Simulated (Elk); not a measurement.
An Elk run on MnV with settings drawn from a wide range, so not all are converged; totals and levels move with the basis, and no second program has checked them. Theory: DFT, LDA (Perdew-Wang), all-electron APW+lo, Dirac cores, scalar-relativistic bands (Elk 11.2.3 with local patches). Elk's input is in atomic units.

Command: `OMP_NUM_THREADS=1 elk` The run took 68 s on 1 thread of Arm Neoverse N1, on a shared host, peak memory 0.05 GiB.

```
tasks
  0
  110
  115
  10

xctype
  3

rgkmax
  7

gmaxvr
  10

lmaxapw
  10

lmaxo
  6

lmaxi
  2

nrmtscf
  2

nempty
  8

epspot
  1e-07

epsengy
  1e-05

maxscl
  60

swidth
  0.004

stype
  3

lradstp
  4

mixtype
  1

hmaxvr
  6

tforce
  .true.

sppath
  './'

avec
  5.43236095087 0.00000000000 0.00000000000
  0.00000000000 5.43236095087 0.00000000000
  0.00000000000 0.00000000000 5.43236095087

atoms
  2
  'Mn.in'
  1
  0.000000000000 0.000000000000 0.000000000000   0.000 0.000 0.000
  'V.in'
  1
  0.500000000000 0.500000000000 0.500000000000   0.000 0.000 0.000

ngridk
  9 9 9

wplot
  120 100 1
  -0.55 0.3
```

Muffin-tin radii in the species files: V 1.94, Mn 1.94 bohr.

Structure from Materials Project entry mp-316 (possibly hypothetical), not relaxed further. The listed cell was then made from it by scaling, straining or moving an atom.

Question: What does the run give?

Answer: It did not converge (60 SCF iterations).
```
Warning(gndstate): failed to reach self-consistency after 60 loops
```
